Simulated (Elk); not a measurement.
**Along the shortest NdAl bond**

```
Nd Al
1.0
     3.73000    0.00000    0.00000
     0.00000    3.73000    0.00000
     0.00000    0.00000    3.73000
Nd Al
1 1
Direct
  0.50000 0.50000 0.50000
  0.00000 0.00000 0.00000
```

Atom numbers follow the list: Nd1, Al2.

The cell is COD entry 9008801, as deposited and not checked against the literature; nothing was relaxed.

Where the f shell is localised, expect the real compound to differ from this run without U.

Runs of this kind can end on a higher state of the open shell or of the magnetic order, so this needn't be the ground state of the method.

No spin–orbit coupling, which matters for the heavy atoms here.

These are results of DFT, PBE, all-electron APW+lo, Dirac cores, scalar-relativistic bands (Elk 11.2.3 with local patches), not measurements.

Sampling and basis: a Γ-centred 9×9×9 k mesh, Fermi–Dirac smearing of 0.0272 eV, R·Kmax = 8 on the mean sphere radius, lmax = 10, spin-polarised from start moments Nd1 up, ending with a cell moment of 3.83 μB; local orbitals for empty d or f shells were added to the species files; no run of a second program bears this one out, and levels, gaps and moments can depend on Elk's basis and start.

The line runs from the nucleus of Al2 to its nearest neighbour, Nd1 or a periodic image of it, 3.230 Å away.

Sphere radii: Nd 2.80, Al 2.20 bohr.

The ELF can kink where the line crosses a sphere's surface.

Rows next to the minimum are withheld:

```csv
x (Å),density (e/Å³),ELF,spin density (μB/Å³)
0.110,108,0.20,0.0295
0.219,39.4,0.79,0.00479
0.329,14.4,0.86,0.000877
0.438,4.65,0.75,0.000136
0.548,1.52,0.37,1.48e-05
0.657,0.591,0.09,0.000463
0.767,0.323,0.06,0.00132
0.876,0.243,0.12,0.0024
0.986,0.211,0.31,0.00354
1.095,0.19,0.50,0.00467
1.971,0.293,0.31,0.044
2.081,0.454,0.51,0.0713
2.190,0.737,0.70,0.121
2.300,1.21,0.79,0.214
2.409,1.97,0.78,0.391
2.519,3.16,0.66,0.736
2.628,5.38,0.46,1.43
2.738,12,0.51,2.86
2.847,35.3,0.78,5.72
2.957,84,0.70,10.2
3.066,300,0.50,11.1
```

(1) What are the place and value of the density minimum between the two nuclei?

## Answers

(1) 0.14 e/Å³, about 1.53 Å from Al2, where the ELF is 0.25.

Time and hardware: the Elk run behind this (2 atoms in its input) took 1.7 min of wall time on one thread of Intel Xeon Platinum 8559C (Emerald Rapids). Command: `OMP_NUM_THREADS=1 elk`. The host was shared with other jobs, which can slow a run.
